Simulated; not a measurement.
The cell is a database entry far from equilibrium at this level of theory, probably a faulty or high-pressure entry; it serves as a test geometry alone.

A run of the program printed the following.

```
W: projections on atomic orbitals take those of the free atom 1s2 2s2 2p6 3s2 3p6 3d10 4s2 4p6 4d10 4f14 5s2 5p6 5d4 6s2, of charge +0.00 (hamiltonian.pseudopotentials.projection_atoms)
N: projections on atomic orbitals take those of the free atom 1s2 2s2 2p3, of charge +0.00 (hamiltonian.pseudopotentials.projection_atoms)
LAPW: plane waves up to 11.188 Å⁻¹, error target 2.5e-4 eV per atom; small_component_spin mean_spin; N in spheres of 0.873 Å, 7 of its electrons in bands, Dirac shells []; W in spheres of 1.192 Å, 46 of its electrons in bands, Dirac shells []
Engine: dft
Pseudopotentials: kind: all_electron
Pseudopotential: W, LAPW, valence charge 46, Koelling and Harmon's equation, gaussian nucleus
Pseudopotential: N, LAPW, valence charge 7, Koelling and Harmon's equation, gaussian nucleus
Functional definition: PBE
  parameter kappa = 0.804
  parameter beta = 0.06672455060314922
  exchange = pbe_x(kappa = kappa, mu = beta*pi^2/3)
  correlation = pbe_c(beta = beta)
Crystal: 2 atoms, lattice volume = 17.611 Å³
Basis set: ecut = 476.8928642627369 eV, 411 PW (Γ), exchange–correlation at level 2
Bands: 32, of which v1, the nominal top of the filled ones, is band 27 counted from 1 (26 counted from 0)
Symmetry: 48 space group operations
Space group: Fm-3m (ITA 225), of the structure as read, at distance tolerance 2.6e-5 Å
k-points: 104 of 2744
Non-local potential: W, projectors of the file, none
Non-local potential: N, projectors of the file, none
Initial density: superposition of atomic densities (chi_scale 0.1, normalization cell, long waves kept (reshape's long-wave potential 0.00 eV rms))
Initial wavefunctions: plane waves of lowest kinetic energy (no species holds an atomic orbital)
Functional: x = pbe(κ = 0.804, μ = 0.2195149727645171), c = pbe(β = 0.06672455060314922)
iter 1 solved again at ethr=7.25e-3 eV; its pass at ethr=1.00e-1 eV (dr2=3.84e0 eV) is discarded
SCF iter   1: F=—  HF=-440692.720662 eV  |F-HF|=—  |Δ(HF+E_count)|=         —  Δρ=1.44e-1  dr2=3.84e0  ethr=7.25e-3  ⟨swp⟩=2.0  Hψ=21092  notcnv=0
preconditioner: auto → Kerker (q_TF=auto, 3.278 Å⁻¹)  [metal: Δε(μ)=0.030 eV  Ē_g=29.209 eV  σ=0.080 eV  W_gap=0.09  n_scr=14 (ndim 8)  ℏωp=49.3 eV  f_vac=0.000  D(μ)=0.87/eV (n_scr^D=8)]
iter 2 solved again at ethr=2.94e-4 eV; its pass at ethr=7.25e-3 eV (dr2=1.56e-1 eV) is discarded
SCF iter   2: F=—  HF=-440691.086602 eV  |F-HF|=—  |Δ(HF+E_count)|=    1.63e0  Δρ=2.84e-2  dr2=1.55e-1  ethr=2.94e-4  ⟨swp⟩=2.0  Hψ=16690  notcnv=0
SCF iter   3: F=—  HF=-440691.083662 eV  |F-HF|=—  |Δ(HF+E_count)|=         —  Δρ=3.13e-2  dr2=2.11e-1  ethr=2.93e-4  ⟨swp⟩=2.0  Hψ=10121  notcnv=0
the basis was enlarged: its passes take 1.1 MiB over the memory plan, 1 of 1 planned eigensolver slots
SCF iter   4: F=—  HF=-440691.101139 eV  |F-HF|=—  |Δ(HF+E_count)|=   1.75e-2  Δρ=1.25e-2  dr2=3.34e-2  ethr=2.93e-4  ⟨swp⟩=2.0  Hψ=9548  notcnv=0
SCF iter   5: F=—  HF=-440691.057915 eV  |F-HF|=—  |Δ(HF+E_count)|=   4.32e-2  Δρ=3.41e-3  dr2=6.39e-4  ethr=6.29e-5  ⟨swp⟩=2.0  Hψ=10052  notcnv=0
SCF iter   6: F=—  HF=-440691.056822 eV  |F-HF|=—  |Δ(HF+E_count)|=   1.09e-3  Δρ=1.09e-3  dr2=2.39e-4  ethr=1.21e-6  ⟨swp⟩=2.1  Hψ=10006  notcnv=0
SCF iter   7: F=—  HF=-440691.056789 eV  |F-HF|=—  |Δ(HF+E_count)|=   3.33e-5  Δρ=3.41e-4  dr2=1.95e-5  ethr=4.52e-7  ⟨swp⟩=2.0  Hψ=9998  notcnv=0
SCF iter   8: F=—  HF=-440691.056789 eV  |F-HF|=—  |Δ(HF+E_count)|=   7.32e-7  Δρ=1.32e-4  dr2=3.22e-6  ethr=3.68e-8  ⟨swp⟩=2.0  Hψ=9998  notcnv=0
SCF iter   9: F=—  HF=-440691.056788 eV  |F-HF|=—  |Δ(HF+E_count)|=   1.10e-6  Δρ=3.71e-5  dr2=2.48e-7  ethr=6.07e-9  ⟨swp⟩=2.0  Hψ=9998  notcnv=0
SCF iter  10: F=-440691.056788 eV  HF=-440691.056788 eV  |F-HF|=5.30e-9  |Δ(HF+E_count)|=   7.63e-8  Δρ=8.06e-6  dr2=9.66e-9  ethr=4.68e-10  ⟨swp⟩=2.0  Hψ=9998  notcnv=0
SCF 1 converged in 10 iterations: F = -440691.056788 eV  dr2 = 9.66e-9
NSCF: frozen V_eff on 57 k-points
SCF converged after 10 iterations
Free energy (F): -440691.056788 eV
Harris-Foulkes:  -440691.056788 eV  (|F-HF|=5.30e-9)
Internal energy: -440691.033702 eV  (E = F + TS)
E sigma→0 (E₀):  -440691.045245 eV
Entropy (-TS):   -0.023086 eV (-11.543 meV/atom)
Fermi energy:    33.035151 eV
--- Per-component energies (eV) ---
  E_band       = -5906.352755
  E_kinetic    = 493393.297558
  E_xc         = -9026.916365
  E_electrostatic = -925057.414895  (all electrons and nuclei)
  E_smearing   = -0.023086  (= −TS)
  E_closure    = 0.000000  (closes the sum)
  E_atoms      = -440672.531138  (free atoms, spherical and without spin; not in F)
  Σ components = -440691.056788   (vs F -440691.056788, Δ=0.00e0)
  Basis errors (estimates in eV, not in F): energy 8.6e-5 per atom: plane waves 7.4e-5 (4.2e-5 summed), levels above the bands 3.5e-68, relativity 1.1e-8, radial functions 1.1e-5, core shells 1.4e-11; eigenvalues (radial functions only) 1.7e-6; not estimated: angular momenta, meshes, grids; target (lapw.basis_error) 2.5e-4; muffin-tin radii N 0.873 Å, W 1.192 Å
--- Forces (eV/Å), atoms counted from 1 ---
  atom   1  W      0.00000000    -0.00000000     0.00000000
  atom   2  N      0.00000000     0.00000000     0.00000000
  max |Σ_I F_I| component: 8.13e-30 eV/Å
--- Stress (GPa, compression-positive) ---
       79.482697       0.000000       0.000000
        0.000000      79.482697       0.000000
        0.000000       0.000000      79.482697
  P = ⅓ Tr σ = 79.4827 GPa (794.827 kbar)
--- Band table (eV; the first three rows and the last of 104) ---
  k-point 0: bands = ["-532.4651", "-386.4865", "-386.4865", "-386.4865", "-345.8770", "-201.5754", "-201.5754", "-201.5270", "-201.5270", "-201.5270", "-42.7139", "-6.6840", "-6.6840", "-6.6840", "3.2100", "3.2100", "3.2100", "3.2763", "3.2862", "3.2862", "3.2862", "12.1402", "28.3337", "28.3337", "28.3337", "29.1843", "29.1843", "29.1843", "31.5960", "31.5960", "35.7528", "42.0967"]
  k-point 1: bands = ["-532.4651", "-386.4865", "-386.4865", "-386.4865", "-345.8770", "-201.5754", "-201.5754", "-201.5270", "-201.5270", "-201.5270", "-42.7095", "-6.7482", "-6.6896", "-6.6896", "3.2094", "3.2115", "3.2115", "3.2775", "3.2845", "3.2845", "3.2863", "12.3002", "27.4255", "27.6413", "27.6413", "29.4614", "29.4614", "29.7425", "32.3352", "32.3352", "36.1110", "42.5286"]
  k-point 2: bands = ["-532.4651", "-386.4865", "-386.4865", "-386.4865", "-345.8770", "-201.5754", "-201.5754", "-201.5270", "-201.5270", "-201.5270", "-42.6970", "-6.9246", "-6.7054", "-6.7054", "3.2076", "3.2155", "3.2155", "3.2796", "3.2796", "3.2809", "3.2866", "12.7573", "25.9999", "26.5180", "26.5180", "29.9840", "29.9840", "30.3229", "33.8846", "33.8846", "37.0089", "43.7028"]
  k-point 103: bands = ["-532.4651", "-386.4865", "-386.4865", "-386.4865", "-345.8770", "-201.5754", "-201.5754", "-201.5270", "-201.5270", "-201.5270", "-42.5938", "-7.4649", "-7.3277", "-7.1134", "3.2308", "3.2338", "3.2340", "3.2527", "3.2554", "3.2573", "3.3097", "14.4234", "23.9591", "24.7441", "24.8192", "30.9733", "32.7011", "35.7193", "36.7782", "37.5045", "44.1274", "45.2036"]
--- Löwdin populations: 2 sites ---
  site symbol       q [e]
     0      W     73.2362
     1      N      7.6708
  spilling = 0.001148 (of n_electrons = 81.000000)
```

The cell and starting positions:

```
CELL_PARAMETERS angstrom
0.00000 2.06500 2.06500
2.06500 0.00000 2.06500
2.06500 2.06500 0.00000
ATOMIC_POSITIONS crystal
W 0.00000 0.00000 0.00000
N 0.50000 0.50000 0.50000
```

Parts of the input that the log doesn't repeat:

```yaml
  band_path:
    path:
      - [0.0, 0.0, 0.0]
      - [0.5, 0.0, 0.5]
      - [0.625, 0.25, 0.625]
      - [0.375, 0.375, 0.75]
      - [0.0, 0.0, 0.0]
      - [0.5, 0.5, 0.5]
      - [0.5, 0.25, 0.75]
      - [0.5, 0.0, 0.5]
    npoints: 8
output:
  forces: true
  stress: true
  eigenvalues: true
  fatbands: true
  populations: true
  dos: { projected: true, de: 0.2, e_range: [-14, 8] }
```

Write the input that produced this log.


```yaml
crystal:
  lattice:
    - [0.0, 2.065, 2.065]
    - [2.065, 0.0, 2.065]
    - [2.065, 2.065, 0.0]
  atoms:
    - { symbol: W, position: [0.0, 0.0, 0.0] }
    - { symbol: "N", position: [0.5, 0.5, 0.5] }
kpoints:
  mp_grid: { grid: [14, 14, 14] }
  band_path:
    path:
      - [0.0, 0.0, 0.0]
      - [0.5, 0.0, 0.5]
      - [0.625, 0.25, 0.625]
      - [0.375, 0.375, 0.75]
      - [0.0, 0.0, 0.0]
      - [0.5, 0.5, 0.5]
      - [0.5, 0.25, 0.75]
      - [0.5, 0.0, 0.5]
    npoints: 8
scf:
  occupations: { method: fermi_dirac, width: 0.08 }
hamiltonian:
  xc: pbe
  pseudopotentials: { kind: all_electron, lapw: { basis_error: 0.00025 } }
output:
  forces: true
  stress: true
  eigenvalues: true
  fatbands: true
  populations: true
  dos: { projected: true, de: 0.2, e_range: [-14, 8] }
```
This is the input that was run; digits and keys that the log doesn't show could differ in an equivalent one.

Cost: the run behind this (2 atoms in its input) took 15 s of wall time on one thread (processor not recorded). The program was a development build.
